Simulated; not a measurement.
AlPt: what changed settings do

All trials start from this input:

```yaml
crystal:
  lattice:
    - [3.091546, 0.0, 0.0]
    - [0.0, 3.091546, 0.0]
    - [0.0, 0.0, 3.091546]
  atoms:
    - { symbol: Al, position: [0.0, 0.0, 0.0] }
    - { symbol: Pt, position: [0.5, 0.5, 0.5] }
basis:
  ecutwfc: 420
kpoints:
  mp_grid: { grid: [6, 6, 6] }
hamiltonian:
  xc: pbe
scf:
  occupations: { method: gaussian, width: 0.1 }
output:
  forces: true
  stress: true
  eigenvalues: true
```

Command:

```bash
dft run input.yaml --threads 1 --pin off --max-ram 1331MiB --backend cpu --events-out ev --progress --plain --runs-dir out
```

The run converges in 6 SCF iterations on 20 irreducible k-points: pressure 0.08 GPa, no gap.

These settings were drawn at random to show what each does; none of the numbers is a converged property of the crystal. Each trial's input is given as a difference from the reference's; energies are extrapolated to zero smearing where there is one, and pressure is positive in compression.

Trial 1:

```diff
 kpoints:
-  mp_grid: { grid: [6, 6, 6] }
+  mp_grid: { grid: [4, 4, 4], shift: [0.25, 0.25, 0.25] }
 scf:
-  occupations: { method: gaussian, width: 0.1 }
+  occupations: { method: cold, width: "0.02 Ry" }
+  n_extra_bands: 2
+  convergence: { dr2_threshold: "1e-2 eV" }
```

What happens?

The run converges in 2 SCF iterations on 20 irreducible k-points: energy 13.0 meV per atom below the reference, pressure -0.24 GPa, no gap. It warns that the SCF threshold is loose for the forces; that not every printed level is settled; that the SCF threshold is loose for the stress; that the mesh lowers the symmetry.

Trial 2:

```diff
 basis:
-  ecutwfc: 420
+  ecutwfc: 400
```

What happens?

The run converges in 6 SCF iterations on 20 irreducible k-points: energy 0.48 meV per atom above the reference, pressure 0.07 GPa, no gap. It warns that the cutoff lies under the recommended one, 420 eV for these potentials.

Trial 3:

```diff
-basis:
-  ecutwfc: 420
+basis: {}
 hamiltonian:
+  pseudopotentials: { kind: nc }
```

What does the program give?

The run converges in 8 SCF iterations on 20 irreducible k-points: at 1143 eV, the cutoff that these potentials take when none is typed, pressure 0.25 GPa, no gap.

Trial 4:

```diff
 crystal:
   lattice:
-    - [3.091546, 0.0, 0.0]
-    - [0.0, 3.091546, 0.0]
-    - [0.0, 0.0, 3.091546]
+    - [3.0908324618, -0.0016818293, -0.0174279524]
+    - [-0.0016818293, 3.0565891766, 0.0377716499]
+    - [-0.0174279524, 0.0377716499, 3.1075893271]
+  symmetry: { time_reversal: false }
 basis:
-  ecutwfc: 420
+  ecutwfc: 190
+  precision: f64
 kpoints:
-  mp_grid: { grid: [6, 6, 6] }
+  mp_grid: { grid: [4, 2, 4] }
 hamiltonian:
-  xc: pbe
+  xc: lda
 scf:
-  occupations: { method: gaussian, width: 0.1 }
+  occupations: { method: fermi_dirac }
+  n_extra_bands: 0
+  max_iter: 84
 output:
+  dos: {}
```

What happens?

The program refuses the input:

```text
Error: inconsistent input (crystal.symmetry.time_reversal, crystal.symmetry.detect): time_reversal: false is refused where crystal.symmetry.detect is not typed false — with detection left on, false cannot take time reversal from the run: detection, or the section that takes its place, decides whether it is kept …
```

Next try, with these keys changed back:

```diff
 crystal:
   lattice:
-    - [3.0908324618, -0.0016818293, -0.0174279524]
-    - [-0.0016818293, 3.0565891766, 0.0377716499]
-    - [-0.0174279524, 0.0377716499, 3.1075893271]
+    - [3.091546, 0.0, 0.0]
+    - [0.0, 3.091546, 0.0]
+    - [0.0, 0.0, 3.091546]
```

The message stays the same; the change is kept.

Next try, with these keys changed back:

```diff
 crystal:
-  symmetry: { time_reversal: false }
```

The program refuses the input:

```text
Error: inconsistent input (scf.n_extra_bands, scf.occupations.method): n_bands = 11 leaves no empty band above the 11 bands per channel that the deck's 21 electrons occupy, and the occupations search for the Fermi level (a smearing at a finite width, or tetrahedra): a level found among occupied bands alone can fill a metal as an insulator …
```

Next try, with these keys changed back:

```diff
 scf:
-  n_extra_bands: 0
```

The run converges in 8 SCF iterations on 12 irreducible k-points: pressure -6.34 GPa (unreliable at so low a cutoff), no gap. It warns that the cutoff lies under the recommended one, 420 eV for these potentials; that the mesh lowers the symmetry.

Trial 5:

```diff
 basis:
+  precision: single
 kpoints:
-  mp_grid: { grid: [6, 6, 6] }
+  mp_grid: { kspacing: 0.7 }
 hamiltonian:
-  xc: pbe
+  xc: pw91
 scf:
+  max_iter: 92
```

How does this run end?

The program refuses the input:

```text
Error: YAML parse error: error: line 11 column 14: unknown variant `single`, expected one of auto, f64
```

Next try, with these keys changed back:

```diff
 basis:
-  precision: single
```

The program refuses the input:

```text
Error: YAML parse error: error: line 14 column 7: hamiltonian.xc: unknown variant `pw91`, expected one of `lda`, `lda-pw`, `pw92`, `pbe`, `pbesol`, `rpbe`, `revpbe`, `blyp`, `pbe0`, `revpbe0`, `b3lyp`, `b3lyp5`, `hse06`, `wpbeh`, `hiss`, `lc_wpbe`, `cam_b3lyp`, `hf`, `r2scan` …
```

Next try, with these keys changed back:

```diff
 hamiltonian:
-  xc: pw91
+  xc: pbe
```

The run converges in 6 SCF iterations on 4 irreducible k-points: energy 20.4 meV per atom below the reference, pressure -2.09 GPa, no gap.

Trial 6:

```diff
 basis:
-  ecutwfc: 420
+  ecutwfc: 160
 kpoints:
-  mp_grid: { grid: [6, 6, 6] }
+  mp_grid: { grid: [4, 4, 4] }
```

What happens?

The run converges in 7 SCF iterations on 10 irreducible k-points: energy 19.85 eV per atom above the reference, pressure -14.72 GPa (unreliable at so low a cutoff), no gap. It warns that the cutoff lies under the recommended one, 420 eV for these potentials.